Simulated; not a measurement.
Runs of the program on MgTe. It takes space group Fm-3m (No. 225, cubic). Conventional cell: a = 5.945 Å, b = 5.945 Å, c = 5.945 Å, α = 90.00°, β = 90.00°, γ = 90.00°. Around Te (site symmetry m-3m) lie 6 Mg at 2.97 Å. Around Mg (site symmetry m-3m) lie 6 Te at 2.97 Å. The cell comes from a database or a generator and needn't be the stable form of this composition.

| task | level | k mesh | cutoff (eV) | points for each segment of the path | mesh quality | gap on the mesh (eV) | pressure (GPa) | V0 of scaled cells (Å³/atom) | B0 (GPa) |
| --- | --- | --- | --- | --- | --- | --- | --- | --- | --- |
| band structure | r2SCAN | 8 × 8 × 8 | 500 | 14 | not flagged | 1.00 | 0.1 | - | - |
| equation of state | LDA | 8 × 8 × 8 | 420 | - | not flagged | - | - | (b) | (a) |
| band structure | PBE0 | 4 × 4 × 4 | 420 | 4 | coarse | 1.75 | 0.1 | - | - |
| equation of state | PBEsol | 8 × 8 × 8 | 420 | - | not flagged | - | - | 25.75 | 50 |

Alike in all rows: potentials or basis built-in PAW; no spin polarisation; cell as given; smearing fermi-dirac 0.05 eV.

Problem. Fill in the values left out.

Solution. (a) 53; (b) 24.97.

Caveats: some runs use coarse meshes; spin-orbit coupling is left out, which moves the levels of the heavy elements (some runs); the PAW data sets come from PBE, with cores solved anew for the run's functional, which leaves a small shift of forces and pressure (some runs); the thresholds are loose for stress (some runs).

A k mesh can miss the band edges, and the runs leave out spin-orbit coupling on Te.

Runs at the PBE level aren't shown here.

Wall time of the runs with 2 atoms in the input: LDA equation of state, 9.1 s; r2SCAN band structure, 9.8 s; PBEsol equation of state, 11 s; PBE0 band structure, 2.4 min. They ran on 2 threads of Intel Xeon Platinum 8375C (Ice Lake). The times give a sense of scale, and aren't a controlled comparison. The hosts were shared with other jobs. The program was a development build.
